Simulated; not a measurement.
# Bands of LaH$_{2}$

```yaml
crystal:
  lattice:
    - [0.00000, 2.82817, 2.82817]
    - [2.82817, 0.00000, 2.82817]
    - [2.82817, 2.82817, 0.00000]
  atoms:
    - { symbol: La, position: [0.00000, 0.00000, 0.00000] }
    - { symbol: H, position: [0.75000, 0.75000, 0.75000] }
    - { symbol: H, position: [0.25000, 0.25000, 0.25000] }
```

Atoms are numbered in the order listed.

Structure from Materials Project entry mp-24153 (possibly hypothetical), not relaxed further.

No spin–orbit coupling, which matters for the heavy atoms here.

Computed with an electronic-structure code, DFT, r2SCAN, all-electron LAPW, scalar-relativistic.

Numerical set-up: a Γ-centred 10×10×10 k mesh, Fermi–Dirac smearing of 0.05 eV, basis error target 1 meV/atom, no spin polarisation.

Points in fractions of the reciprocal vectors of this cell: Γ (0, 0, 0), X (0.5, 0, 0.5), U (0.625, 0.25, 0.625), K (0.375, 0.375, 0.75), L (0.5, 0.5, 0.5), W (0.5, 0.25, 0.75). The path joins them by straight lines in the order Γ–X–U–K–Γ–L–W–X; legs that retrace an earlier one aren't tabulated. Energies are in eV from the Fermi level.

Problem. Is there a gap?

Solution. none: with an odd electron count and no spin polarisation the bands can't all be full, a metal in this set-up (spin order or a larger cell could open a gap).

Problem. List the levels between -8 and 1.5 eV at the symmetry points.

Solution. 
Γ: -6.68, -2.69, 1.14 (×3)
X: -5.21, -2.93, -1.64
U: -4.73, -3.52, -0.87
K: -4.73, -3.52, -0.87
L: -5.58, -2.94, 1.18 (×2)
W: -4.12 (×2), -0.65, 1.46

Time and hardware: the run behind this (3 atoms in its input) took 17 s of wall time on one thread of Arm Neoverse V1. Launch command: `dft run input.yaml --threads 1 --pin off --max-ram 4096MiB --backend cpu --events-out ev --progress --plain --runs-dir out`. The host was shared, and the program was a development build.
